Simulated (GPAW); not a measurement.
The system is TaN.

```
Ta N
1.0
     2.92177    0.00000    0.00000
    -1.46088    2.53033    0.00000
     0.00000    0.00000    5.91652
Ta N
2 2
Direct
  0.00000 0.00000 0.50000
  0.00000 0.00000 0.00000
  0.33333 0.66667 0.25000
  0.66667 0.33333 0.75000
```

The cell comes from a database or a generator and needn't be the stable form of this composition.

| Quantity | Value |
| --- | --- |
| Program | GPAW 26.7.0 |
| Task | relaxation of cell and atoms |
| Functional | LDA |
| Potentials or basis | the program's PAW data sets (release 1.2.1) made for this functional |
| Cutoff | 800 eV |
| Basis | pw |
| k mesh | 7 × 7 × 4 |
| Occupations | fermi-dirac, width 0.05 eV |
| Spin | no spin polarisation |

At the start: pressure -18.4 GPa; volume 10.94 Å³/atom.

How do energy, volume and symmetry change on relaxing?

Over 6 steps the energy falls by 33.4 meV/atom and the volume is 10.35 Å³/atom (-5.4 %); space group P6_3/mmc (No. 194, to 0.05 Å).

The path:
```
step  energy change (eV)  largest force (eV/Å)  pressure (GPa)  volume (Å³)
   1              0.0000                0.0000          -18.42        43.74
   2             -0.0576                0.0000          -14.35        43.16
   3             -0.1320                0.0000            1.08        41.27
   4             -0.1330                0.0000           -0.06        41.39
   5             -0.1333                0.0000           -0.19        41.40
   6             -0.1337                0.0000           -0.16        41.39
```

Final structure:
```
Ta N
1.0
     2.86570    0.00000    0.00000
    -1.43285    2.48177    0.00000
     0.00000    0.00000    5.81956
Ta N
2 2
Direct
  0.00000 0.00000 0.50000
  0.00000 0.00000 0.00000
  0.33333 0.66667 0.25000
  0.66667 0.33333 0.75000
```

Caveat: the real-space grid changes only in steps as the cell moves.

Cost: the LDA cell relaxation behind this (4 atoms in its input) took 3.2 min of wall time on one thread of Arm Neoverse V1. The host was shared with other jobs.
